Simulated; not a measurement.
# A run on P that went wrong

Intended: P, PBE, plane waves and PAW. The input:

```yaml
crystal:
  lattice:
    - [1.2830923558, 0.0, 0.0]
    - [0.0, 1.290416712, 0.0]
    - [-0.0107499466, 0.0, 2.5677958838]
  atoms:
    - { symbol: P, position: [0.99999997, 0.0, 0.25057464] }
    - { symbol: P, position: [3.0e-08, 0.0, 0.74942536] }
basis:
  ecutwfc: 420
kpoints:
  mp_grid: { grid: [18, 18, 10] }
hamiltonian:
  xc: pbe
scf:
  occupations: { method: gaussian, width: 0.1 }
  max_iter: 82
output:
  forces: true
  stress: true
  eigenvalues: true
```

Command:

```bash
dft run input.yaml --threads 2 --pin off --max-ram 2560MiB --backend cpu --events-out ev --progress --plain --runs-dir out
```

Output, shortened (HF is the Harris–Foulkes energy, dr2 the density residual in eV):

```text
Pseudopotential: P, paw, valence charge 5, recommended cutoff 420 eV (normal)
Crystal: 2 atoms, lattice volume = 4.252 Å³
Basis set: ecut = 420 eV, 77 PW (Γ), exchange–correlation on 18×18×36 points (8 copies of the dense FFT grid, shifted against one another)
Bands: 9, of which v1, the nominal top of the filled ones, is band 5 counted from 1 (4 counted from 0)
Symmetry: 4 space group operations
Space group: P2/m (ITA 10), of the structure as read, at distance tolerance 1.6e-5 Å
k-points: 920 of 3240
Initial density: superposition of atomic densities, corrected by the library's trained network
SCF iter   1: HF=-1387.769452 eV  Δρ=2.89e0  dr2=8.04e1
SCF iter   2: HF=-1359.620285 eV  Δρ=2.33e-1  dr2=8.57e-1
SCF iter   3: HF=-1359.264304 eV  Δρ=4.12e-2  dr2=4.71e-2
SCF iter   4: HF=-1359.250785 eV  Δρ=1.59e-2  dr2=1.22e-2
   ...
SCF iter   7: HF=-1359.246577 eV  Δρ=1.36e-4  dr2=9.00e-7
SCF iter   8: HF=-1359.246612 eV  Δρ=1.52e-5  dr2=9.71e-9
SCF iter   9: F=-1359.246612 eV  HF=-1359.246612 eV  Δρ=1.94e-6  dr2=4.18e-11
SCF 1 converged in 9 iterations: F = -1359.246612 eV  dr2 = 4.18e-11
SCF converged after 9 iterations
Free energy (F): -1359.246612 eV
E sigma→0 (E₀):  -1359.245906 eV
Entropy (-TS):   -0.001413 eV (-0.706 meV/atom)
Fermi energy:    73.598171 eV
--- Forces (eV/Å), atoms counted from 1 ---
  atom   1  P      0.00279238     0.00000000    -2.05299546
  atom   2  P     -0.00279238    -0.00000000     2.05299546
--- Stress (GPa, compression-positive) ---
     9521.933386      -0.000000      -7.121185
       -0.000000    9333.584551      -0.000000
       -7.121184      -0.000000    9501.256373
  P = ⅓ Tr σ = 9452.2581 GPa (94522.581 kbar)
```

Question: Which fault does the input hold?
A. Lattice vectors converted from bohr twice
B. An unconverged density accepted at the iteration limit
C. An atom left out of the cell, with fixed occupations
D. No empty bands beside a smearing
E. Starting moments far too small

Answer: A. Every length is 0.529 of its true value, so the cell is crushed to 15 % of its volume. The cure is the vectors in angstrom.

Mended input, as a difference (which also takes the iteration limit of the reference run):

```diff
 crystal:
   lattice:
-    - [1.2830923558, 0.0, 0.0]
-    - [0.0, 1.290416712, 0.0]
-    - [-0.0107499466, 0.0, 2.5677958838]
+    - [2.4246941115, 0.0, 0.0]
+    - [0.0, 2.4385351442, 0.0]
+    - [-0.0203144631, 0.0, 4.8524328982]
 scf:
-  max_iter: 82
```

Result of the mended run: no gap, a largest force of 0.005 eV/Å. The faulty run's energy lay 75.95 eV per atom higher.

Time of the mended run: 18 s on 2 threads of Arm Neoverse N1, with other jobs on the host, peak memory 0.49 GiB.

This simple cubic form isn't the element's structure at ambient conditions.